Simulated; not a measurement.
**Th2N2O (P-3m1): exact exchange against the cheap answer**

The task here is to estimate one member of a computed series from the others.

Method: DFT at several levels, plane waves, PAW.

7 further runs of the same task are left out: 7 set aside as unsound or not needed.

**The starting structure**

Symmetry: P-3m1, No. 164, trigonal system. The conventional cell has a = 3.951 Å, b = 3.951 Å, c = 5.988 Å, α = 90.00°, β = 90.00°, γ = 120.00°. Around N (site symmetry 3m) lie 4 Th at 2.35 to 2.38 Å. O (site symmetry -3m) is surrounded by 6 Th at 2.74 Å. Th (site symmetry 3m) has 4 N at 2.35 to 2.38 Å and 3 O at 2.74 Å as nearest neighbours.

Structure file:

```
N O Th
1.0
     3.95141    0.00000    0.00000
    -1.97571    3.42202    0.00000
     0.00000    0.00000    5.98795
N O Th
2 1 2
Direct
  0.33333 0.66667 0.65122
  0.66667 0.33333 0.34878
  0.00000 0.00000 0.00000
  0.33333 0.66667 0.25322
  0.66667 0.33333 0.74678
```

An earlier run at PBE left this cell at 16.194 Å³/atom and -0.03 GPa (6×6×4 mesh), gap on the mesh 1.98 eV.

The cell stays fixed from here on.

Levels to run, all on a 4×4×2 mesh: PBE; PBE0 form (fraction 1/ε∞); LC-ωPBE; PBE0 form (fraction 0.5); B3LYP. Hardware: 8 threads of Arm Neoverse V1, shared host.

Set-up of the first run:

The input, input.yaml:

```yaml
crystal:
  lattice:
    - [3.9514133341, -1.0e-10, 0.0]
    - [-1.975706667, 3.4220243282, 0.0]
    - [0.0, 0.0, 5.9879524463]
  atoms:
    - { symbol: "N", position: [0.3333333333, 0.6666666667, 0.6512243485] }
    - { symbol: "N", position: [0.6666666667, 0.3333333333, 0.3487756515] }
    - { symbol: O, position: [0.0, 0.0, 0.0] }
    - { symbol: Th, position: [0.3333333333, 0.6666666667, 0.2532243774] }
    - { symbol: Th, position: [0.6666666667, 0.3333333333, 0.7467756226] }
basis:
  ecutwfc: 420
  ecutrho_ratio: 4
kpoints:
  mp_grid: { grid: [4, 4, 2] }
hamiltonian:
  xc: pbe
scf:
  occupations: { method: gaussian, width: 0.05 }
output:
  forces: true
  stress: true
  eigenvalues: true
  populations: true
  hubbard: { sites: [{ species: Th, l: f }] }
  write_density: true
  write_potential: true
  elf: true
  volumetric_format: npy
```

The run is started by

```console
$ dft run input.yaml --threads 8 --pin off --max-ram 12288MiB --backend cpu --events-out ev --progress --plain --runs-dir out
```

Among the steps run: PBE; PBE0 form (fraction 1/ε∞); LC-ωPBE; PBE0 form (fraction 0.5); B3LYP.

One of the session's tables, all rows but one given; the rest of the session is left out.

It belongs to the step «The sweep». 

| level | gap on the mesh (eV) |
| --- | --- |
| PBE | 2.43 |
| PBE0 form (fraction 1/ε∞) | ? |
| LC-ωPBE | 8.64 |
| PBE0 form (fraction 0.5) | 6.28 |
| B3LYP | 4.04 |

Estimate the missing values for PBE0 form (fraction 1/ε∞).

**Answer.** gap on the mesh (eV): 3.45. In the column «gap on the mesh (eV)» it lies between PBE (2.43) and B3LYP (4.04).

Against 2.43 eV at PBE, the runs with exact exchange give 3.45 (PBE0 form (fraction 1/ε∞)) to 8.64 eV (LC-ωPBE). Gaps are over this coarse mesh alone, and total energies of different levels can't be compared. The program warned that the SCF threshold is loose for the stress of this hybrid run.

Limits of these values: Warnings in the runs' records: stress exchange threshold loose, stress scf threshold loose.

Timing: 6 timed runs behind this (inputs of 5 atoms) took 0.66 to 34 s of wall time each (median 8.6 s), on 8 threads of Arm Neoverse V1. Of these: PBE single point, 0.66 s; PBE fixed-volume relaxation, 3 s; B3LYP single point, 7.7 s; LC-wPBE single point, 14 s. The times give a sense of scale, and aren't a controlled comparison. The machines were shared, so the times are rough. The program was a development build.
